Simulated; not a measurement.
Molecular dynamics on a 2×2×1 supercell (28 atoms) of Ta2O5 (Cmmm), relaxed with r2SCAN. Forces come from PBE in a PAW code: Langevin thermostat and barostat (NPT), 200 K, steps of 3 fs. Computed, non-magnetic; the trajectory is short and the cell small, so nothing here is a converged average.

```yaml
crystal:
  lattice:
    - [7.6756795702, 0.0, -0.0597954469]
    - [0.0, 7.7157062423, 0.0]
    - [-1.8681013016, 0.0, 6.5316575982]
  atoms:
    - { symbol: Ta, position: [0.3228584259, 0.0, 0.791434272] }
    - { symbol: Ta, position: [0.1771415741, 0.0, 0.208565728] }
    - { symbol: O, position: [0.3247460915, 0.25, 0.7989546499] }
    - { symbol: O, position: [0.1752539085, 0.25, 0.2010453501] }
    - { symbol: O, position: [0.0925535083, 0.0, 0.8702077364] }
    - { symbol: O, position: [0.4074464917, 0.0, 0.1297922636] }
    - { symbol: O, position: [0.25, 0.0, 0.5] }
    - { symbol: Ta, position: [0.3228584259, 0.5, 0.791434272] }
    - { symbol: Ta, position: [0.1771415741, 0.5, 0.208565728] }
    - { symbol: O, position: [0.3247460915, 0.75, 0.7989546499] }
    - { symbol: O, position: [0.1752539085, 0.75, 0.2010453501] }
    - { symbol: O, position: [0.0925535083, 0.5, 0.8702077364] }
    - { symbol: O, position: [0.4074464917, 0.5, 0.1297922636] }
    - { symbol: O, position: [0.25, 0.5, 0.5] }
    - { symbol: Ta, position: [0.8228584259, 0.0, 0.791434272] }
    - { symbol: Ta, position: [0.6771415741, 0.0, 0.208565728] }
    - { symbol: O, position: [0.8247460915, 0.25, 0.7989546499] }
    - { symbol: O, position: [0.6752539085, 0.25, 0.2010453501] }
    - { symbol: O, position: [0.5925535083, 0.0, 0.8702077364] }
    - { symbol: O, position: [0.9074464917, 0.0, 0.1297922636] }
    - { symbol: O, position: [0.75, 0.0, 0.5] }
    - { symbol: Ta, position: [0.8228584259, 0.5, 0.791434272] }
    - { symbol: Ta, position: [0.6771415741, 0.5, 0.208565728] }
    - { symbol: O, position: [0.8247460915, 0.75, 0.7989546499] }
    - { symbol: O, position: [0.6752539085, 0.75, 0.2010453501] }
    - { symbol: O, position: [0.5925535083, 0.5, 0.8702077364] }
    - { symbol: O, position: [0.9074464917, 0.5, 0.1297922636] }
    - { symbol: O, position: [0.75, 0.5, 0.5] }
kpoints:
  mp_grid: { grid: [2, 2, 2] }
hamiltonian:
  xc: pbe
scf:
  occupations: { method: fermi_dirac, width: 0.02 }
md:
  ensemble: npt_langevin
  temperature: 200
  timestep: 3.0
  n_steps: 40
  initial_velocities: maxwell_boltzmann
  seed: 3313
```

Command: `dft run input.yaml --threads 4 --pin off --max-ram 4608MiB --backend cpu --events-out ev --progress --plain --runs-dir out`. It ended after 7.6 min on 4 threads of Arm Neoverse N1 (shared host); peak host memory 1.7 GiB.

| step | t (fs) | T (K) | free energy F from step 0 (meV/atom) | kinetic energy (meV/atom) | pressure (GPa) | volume (Å³/atom) | largest force (eV/Å) |
| --- | --- | --- | --- | --- | --- | --- | --- |
| 0 | 0 | 193 | 0.0 | 24.9 | 5.45 | 13.78 | 0.06 |
| 1 | 3 | 191 | 1.0 | 24.7 | 5.36 | 13.79 | 0.61 |
| 2 | 6 | 179 | 3.6 | 23.1 | 5.11 | 13.81 | 1.08 |
| 3 | 9 | 155 | 6.0 | 20.0 | 4.71 | 13.84 | 1.36 |
| 4 | 12 | 141 | 6.8 | 18.2 | 4.11 | 13.88 | 1.43 |
| 5 | 15 | 125 | 6.5 | 16.1 | 3.34 | 13.92 | 1.35 |
| 6 | 18 | 132 | 6.1 | 17.0 | 2.53 | 13.97 | 1.12 |
| 7 | 21 | 118 | 6.7 | 15.2 | 1.74 | 14.01 | 1.29 |
| 8 | 24 | 113 | 7.8 | 14.7 | 1.03 | 14.06 | 1.43 |
| 9 | 27 | 104 | 9.1 | 13.5 | 0.35 | 14.10 | 1.49 |
| 10 | 30 | 95 | 10.5 | 12.3 | -0.33 | 14.14 | 1.50 |
| 11 | 33 | 96 | 11.6 | 12.4 | -1.06 | 14.19 | 1.57 |
| 12 | 36 | 110 | 12.4 | 14.2 | -1.81 | 14.24 | 1.68 |
| 13 | 39 | 115 | 13.4 | 14.8 | -2.52 | 14.28 | 1.70 |
| 14 | 42 | 119 | 14.3 | 15.4 | -3.17 | 14.32 | 1.64 |
| 15 | 45 | 120 | 15.3 | 15.5 | -3.70 | 14.36 | 1.50 |
| 16 | 48 | 124 | 16.2 | 16.0 | -4.03 | 14.38 | 1.37 |
| 17 | 51 | 133 | 16.7 | 17.2 | -4.19 | 14.39 | 1.31 |
| 18 | 54 | 137 | 16.5 | 17.8 | -4.23 | 14.39 | 1.31 |
| 19 | 57 | 139 | 15.6 | 18.0 | -4.14 | 14.38 | 1.29 |
| 20 | 60 | 135 | 14.7 | 17.4 | -3.97 | 14.36 | 1.23 |
| 21 | 63 | 135 | 14.3 | 17.4 | -3.70 | 14.34 | 1.15 |
| 22 | 66 | 139 | 14.2 | 17.9 | -3.28 | 14.32 | 1.09 |
| 23 | 69 | 141 | 13.8 | 18.2 | -2.77 | 14.28 | 1.39 |
| 24 | 72 | 144 | 12.8 | 18.7 | -2.15 | 14.25 | 1.60 |
| 25 | 75 | 150 | 11.1 | 19.4 | -1.38 | 14.20 | 1.65 |
| 26 | 78 | 170 | 9.7 | 22.0 | -0.50 | 14.15 | 1.61 |
| 27 | 81 | 172 | 9.8 | 22.2 | 0.45 | 14.11 | 1.49 |
| 28 | 84 | 166 | 11.6 | 21.4 | 1.39 | 14.06 | 1.45 |
| 29 | 87 | 157 | 14.6 | 20.2 | 2.21 | 14.02 | 1.52 |
| 30 | 90 | 135 | 17.1 | 17.4 | 2.71 | 13.99 | 1.88 |
| 31 | 93 | 135 | 17.6 | 17.5 | 2.92 | 13.97 | 1.77 |
| 32 | 96 | 136 | 16.4 | 17.6 | 2.97 | 13.95 | 1.56 |
| 33 | 99 | 146 | 13.9 | 18.9 | 2.89 | 13.94 | 1.51 |
| 34 | 102 | 160 | 11.7 | 20.6 | 2.68 | 13.93 | 1.36 |

The temperature starts at 193 K, is lowest at step 10 (95 K, 30 fs) and ends at 160 K. The thermostat hasn't had time to restore it. The atoms start on their lattice sites with kinetic energy alone, so much of it first passes into potential energy. The job's limit cut the run after 34 of 40 steps.

Positions (Å) and forces (eV/Å) at step 34:
```
cell (Å): 7.702 0.000 -0.060; 0.000 7.743 0.000; -1.875 0.000 6.554
Ta   0.963  -0.063   5.117     0.415   0.357  -0.352
Ta   0.963   0.084   1.297    -0.377  -0.475   0.458
O    0.995   1.908   5.181    -0.066  -0.266  -0.098
O    1.014   1.946   1.476     0.078  -0.664  -0.286
O   -0.926  -0.030   5.723    -0.096   0.307  -0.111
O    2.881   0.023   0.771     0.159   0.088   0.164
O    0.828  -0.148   3.221     0.119   0.132   0.254
Ta   1.000   3.841   5.129     0.389  -0.391   0.423
Ta   1.086   3.936   1.347    -0.539   0.320  -0.517
O    0.920   5.774   5.365     0.372  -0.338  -0.376
O    1.192   5.789   1.291    -0.224   0.195   0.172
O   -0.918   3.839   5.689     0.331  -0.172   0.252
O    3.002   3.730   0.800    -0.981   0.083   0.034
O    0.922   3.884   3.252     0.250   0.321   0.229
Ta   4.851  -0.036   5.105    -0.642  -0.342  -0.683
Ta   4.787  -0.025   1.284     0.115  -0.573  -0.010
O    4.918   1.884   5.176     0.068   0.707  -0.039
O    4.847   1.837   1.389     0.299   1.150  -0.429
O    2.917  -0.074   5.572    -0.010   0.160   0.139
O    6.731  -0.085   0.761     0.368   0.144  -0.153
O    4.799  -0.068   3.168    -0.016  -0.066   0.949
Ta   4.882   3.826   5.079    -0.284   0.360   0.639
Ta   4.904   3.832   1.316     0.043   0.251  -0.550
O    4.950   5.811   5.104    -0.067  -1.331   0.247
O    4.811   5.730   1.258    -0.069  -0.057   0.029
O    2.975   3.789   5.605     0.123   0.295   0.110
O    6.811   3.867   0.886     0.174  -0.104  -0.604
O    4.824   3.839   3.217     0.065  -0.091   0.107
```
